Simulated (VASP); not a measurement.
**TbAs under changes of volume**

One of the cells (25.187 Å³/atom); the others are scaled copies at fixed shape and fractional positions:

```
CELL_PARAMETERS angstrom
0.00000 2.93129 2.93129
2.93129 0.00000 2.93129
2.93129 2.93129 0.00000
ATOMIC_POSITIONS crystal
Tb 0.50000 0.50000 0.50000
As 0.00000 0.00000 0.00000
```

```yaml
Program: VASP 6.6.1
Functional: PBE
Potentials_or_basis: VASP PAW PBE potentials, release 64 (Tb, As)
Cutoff: 520 eV
k_mesh: 8 × 8 × 8
Occupations: fermi-dirac, width 0.05 eV
Spin: collinear spin, ferromagnetic start
Starting_moments: "[6.0, 0.0] μB"
```

| volume (Å³/atom) | energy over the lowest point (meV/atom) | pressure (GPa) | moment (μB per cell) |
| --- | --- | --- | --- |
| 23.211 | 93.53 | 6.1 | 5.98 |
| 23.705 | ? | ? | ? |
| 24.199 | 67.44 | 2.7 | 5.97 |
| 25.187 | 0.00 | 0.2 | 5.97 |
| 25.681 | 106.80 | -1.8 | 5.99 |
| 26.175 | 114.29 | -2.8 | 5.99 |

Task: What does the run at 23.705 Å³/atom give?

Result: Energy over the lowest point 77.91 meV/atom; pressure 4.3 GPa; moment 5.97 μB per cell.

The energies don't lie on one smooth curve, so no fit is given. The run at 25.187 Å³/atom lies farthest off, from a change of basis, grid or state.

Energies are extrapolated to zero smearing.

Caveats: the magnetic or orbital state may not be the lowest; without U or exact exchange the f levels are misplaced, which can close gaps and shift moments and volumes.

Timing: 6 timed runs behind this (PBE equation of state; inputs of 2 atoms) took 2.1 to 4.8 min of wall time each (median 3.5 min), on one MPI rank of AMD EPYC 9R45 (Zen 5). Launch command: `mpirun -np 1 vasp_std > vasp.out`. The hosts were shared, so the times are rough.
